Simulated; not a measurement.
# Property card for TiCo₂

These are results of an electronic-structure code, DFT PBE, scalar-relativistic, plane waves, PAW, not measurements.

Cutoff 420 eV; k points 10×10×10 on the computed 6-atom cell (Γ-centred); Gaussian smearing, width 0.10 eV; collinear spin from starting moments -0.29 -0.29 0.76 0.76 0.76 0.76 μB.

The structure is relaxed at this level of theory with its symmetry kept. Whether it is the stable form of this composition wasn't checked.

```
Ti Co
1.0
     0.00000    3.32867    3.32867
     3.32867    0.00000    3.32867
     3.32867    3.32867    0.00000
Ti Co
2 4
Cartesian
  3.3287 3.3287 3.3287
  4.9930 4.9930 4.9930
  0.8322 0.8322 0.8322
  0.8322 2.4965 2.4965
  2.4965 2.4965 0.8322
  2.4965 0.8322 2.4965
```

```
Space group                                                       : Fd-3m (No. 227)
Volume per atom                                                   : 83.0 bohr³
Formation energy from the elements' standard states (uncorrected) : -0.310 eV/atom
Kohn–Sham band gap                                                : none (metal)
Density of states at the Fermi level                              : 9.92 states/eV per cell
Löwdin character within 0.5 eV of the Fermi level                 : Co 3d 63 %, Ti 3d 29 %
Bulk modulus                                                      : 169 GPa
Its pressure derivative                                           : 4.3
Bader charges (e)                                                 : Ti (2 in the cell) 1.27, Co (4 in the cell) -0.63
Total moment                                                      : 2.02 μB per cell
Site moments (μB; atoms counted from 1 over the whole cell)       : Ti (atom 1) -0.26, Ti (atom 2) -0.26, Co (atom 3) 0.69, Co (atom 4) 0.69, Co (atom 5) 0.69, Co (atom 6) 0.69
```

Only this magnetic start was tried.

Cost: 9 of the runs behind this (inputs of 2 to 6 atoms) took 5.6 s to 7.5 min of wall time each (median 1.8 min), on 1 to 4 threads of Arm Neoverse V2 or Intel Xeon at 2.5 GHz (Skylake/Cascade Lake), where recorded. Of these: PBE single point (5 runs), 1.7 to 7.5 min each on one thread; PBE cell relaxation, 2.7 min on one thread. Launch command of the longest: `dft run input.yaml --threads 1 --pin off --max-ram 2560MiB --backend cpu --events-out ev --progress --plain --runs-dir out`. This isn't a like-for-like benchmark. Some hosts were shared, and the program was a development build.
